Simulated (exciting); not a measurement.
A run of exciting sodium is set up as follows.

input.xml

```xml
<input>
  <title>LaP</title>
  <structure speciespath="./" tshift="false">
    <crystal scale="1">
      <basevect>0.000000000000 5.692799950435 5.692799950435</basevect>
      <basevect>5.692799950435 0.000000000000 5.692799950435</basevect>
      <basevect>5.692799950435 5.692799950435 0.000000000000</basevect>
    </crystal>
    <species speciesfile="La.xml" rmt="2.3">
      <atom coord="0.000000000000 0.000000000000 0.000000000000"/>
    </species>
    <species speciesfile="P.xml" rmt="2">
      <atom coord="0.500000000000 0.500000000000 0.500000000000"/>
    </species>
  </structure>
  <groundstate do="fromscratch" ngridk="6 6 6" rgkmax="8.3" gmaxvr="14" lmaxapw="10" lmaxmat="10" lmaxvr="8" xctype="GGA_PBE" stype="Fermi Dirac" swidth="0.00183747" nempty="26" ValenceRelativity="iora*" epsengy="1e-05" epspot="1e-05" maxscl="60" outputlevel="high">
    <spin spinorb="true"/>
  </groundstate>
  <properties>
    <bandstructure>
      <plot1d>
        <path steps="80">
          <point coord="0 0 0" label="G"/>
          <point coord="0.5 0 0.5" label="X"/>
          <point coord="0.5 0.25 0.75" label="W"/>
          <point coord="0.375 0.375 0.75" label="K"/>
          <point coord="0 0 0" label="G"/>
          <point coord="0.5 0.5 0.5" label="L"/>
          <point coord="0.625 0.25 0.625" label="U"/>
          <point coord="0.5 0.25 0.75" label="W"/>
          <point coord="0.5 0.5 0.5" label="L"/>
          <point coord="0.375 0.375 0.75" label="K" breakafter="true"/>
          <point coord="0.625 0.25 0.625" label="U"/>
          <point coord="0.5 0 0.5" label="X"/>
        </path>
      </plot1d>
    </bandstructure>
    <dos nwdos="300" winddos="-0.6 0.5" inttype="tetra" ngrdos="100" nsmdos="1" lmirep="true"/>
    <chargedensityplot>
      <plot3d>
        <box grid="22 22 22">
          <origin coord="0 0 0"/>
          <point coord="1 0 0"/>
          <point coord="0 1 0"/>
          <point coord="0 0 1"/>
        </box>
      </plot3d>
    </chargedensityplot>
    <elfplot>
      <plot3d>
        <box grid="22 22 22">
          <origin coord="0 0 0"/>
          <point coord="1 0 0"/>
          <point coord="0 1 0"/>
          <point coord="0 0 1"/>
        </box>
      </plot3d>
    </elfplot>
    <exccplot>
      <plot3d>
        <box grid="22 22 22">
          <origin coord="0 0 0"/>
          <point coord="1 0 0"/>
          <point coord="0 1 0"/>
          <point coord="0 0 1"/>
        </box>
      </plot3d>
    </exccplot>
  </properties>
</input>
```

Potentials or basis: all-electron LAPW+lo, shipped species files, valence relativity iora*.

Command:

```bash
$ OMP_NUM_THREADS=1 exciting_smp
```

Task: Estimate the band gap on the k mesh.

Result: None (metal or under the smearing width).

States per cell in windows of 0.5 eV (zero at the Fermi level; states under -8 eV left out):
| from (eV) | total | La1 f | La1 d | P2 p | P2 s | La1 p | P2 d |
| --- | --- | --- | --- | --- | --- | --- | --- |
| -8.0 | 0.15 | 0.00 | 0.00 | 0.00 | 0.08 | 0.01 | 0.00 |
| -7.5 | 0.00 | 0.00 | 0.00 | 0.00 | 0.00 | 0.00 | 0.00 |
| -7.0 | 0.00 | 0.00 | 0.00 | 0.00 | 0.00 | 0.00 | 0.00 |
| -6.5 | 0.00 | 0.00 | 0.00 | 0.00 | 0.00 | 0.00 | 0.00 |
| -6.0 | 0.00 | 0.00 | 0.00 | 0.00 | 0.00 | 0.00 | 0.00 |
| -5.5 | 0.00 | 0.00 | 0.00 | 0.00 | 0.00 | 0.00 | 0.00 |
| -5.0 | 0.00 | 0.00 | 0.00 | 0.00 | 0.00 | 0.00 | 0.00 |
| -4.5 | 0.00 | 0.00 | 0.00 | 0.00 | 0.00 | 0.00 | 0.00 |
| -4.0 | 0.00 | 0.00 | 0.00 | 0.00 | 0.00 | 0.00 | 0.00 |
| -3.5 | 0.02 | 0.00 | 0.00 | 0.00 | 0.00 | 0.00 | 0.00 |
| -3.0 | 0.37 | 0.00 | 0.01 | 0.08 | 0.00 | 0.00 | 0.00 |
| -2.5 | 0.85 | 0.01 | 0.04 | 0.21 | 0.00 | 0.01 | 0.00 |
| -2.0 | 1.02 | 0.01 | 0.07 | 0.28 | 0.00 | 0.02 | 0.00 |
| -1.5 | 2.24 | 0.03 | 0.15 | 0.62 | 0.00 | 0.08 | 0.00 |
| -1.0 | 1.23 | 0.04 | 0.07 | 0.35 | 0.00 | 0.05 | 0.00 |
| -0.5 | 0.29 | 0.02 | 0.01 | 0.09 | 0.00 | 0.01 | 0.00 |
| 0.0 | 0.09 | 0.00 | 0.01 | 0.01 | 0.00 | 0.00 | 0.00 |
| 0.5 | 0.21 | 0.02 | 0.03 | 0.01 | 0.00 | 0.00 | 0.00 |
| 1.0 | 0.40 | 0.06 | 0.06 | 0.02 | 0.00 | 0.00 | 0.01 |
| 1.5 | 0.77 | 0.22 | 0.09 | 0.03 | 0.00 | 0.00 | 0.01 |
| 2.0 | 1.36 | 0.64 | 0.13 | 0.02 | 0.00 | 0.00 | 0.02 |
| 2.5 | 5.18 | 4.07 | 0.16 | 0.02 | 0.00 | 0.01 | 0.04 |
| 3.0 | 1.90 | 1.55 | 0.07 | 0.01 | 0.00 | 0.00 | 0.01 |
| 3.5 | 1.96 | 1.09 | 0.28 | 0.06 | 0.01 | 0.00 | 0.01 |
| 4.0 | 1.67 | 0.50 | 0.40 | 0.08 | 0.02 | 0.00 | 0.02 |
| 4.5 | 1.60 | 0.21 | 0.48 | 0.11 | 0.02 | 0.00 | 0.02 |
| 5.0 | 1.54 | 0.11 | 0.53 | 0.10 | 0.03 | 0.01 | 0.02 |
| 5.5 | 1.07 | 0.08 | 0.30 | 0.06 | 0.06 | 0.02 | 0.02 |
| 6.0 | 0.98 | 0.06 | 0.22 | 0.06 | 0.07 | 0.02 | 0.03 |
| 6.5 | 0.84 | 0.05 | 0.16 | 0.07 | 0.03 | 0.03 | 0.04 |
| 7.0 | 0.31 | 0.01 | 0.04 | 0.03 | 0.01 | 0.01 | 0.02 |
| 7.5 | 0.36 | 0.01 | 0.05 | 0.04 | 0.01 | 0.01 | 0.02 |

Caveat: total energies with spin-orbit coupling aren't reliable in this program, so none is listed and the log's shouldn't be used.

The PBE band structure with spin-orbit coupling behind this (2 atoms in its input) took 3 min on one thread of Arm Neoverse V2. The host was shared with other jobs, which can slow a run.
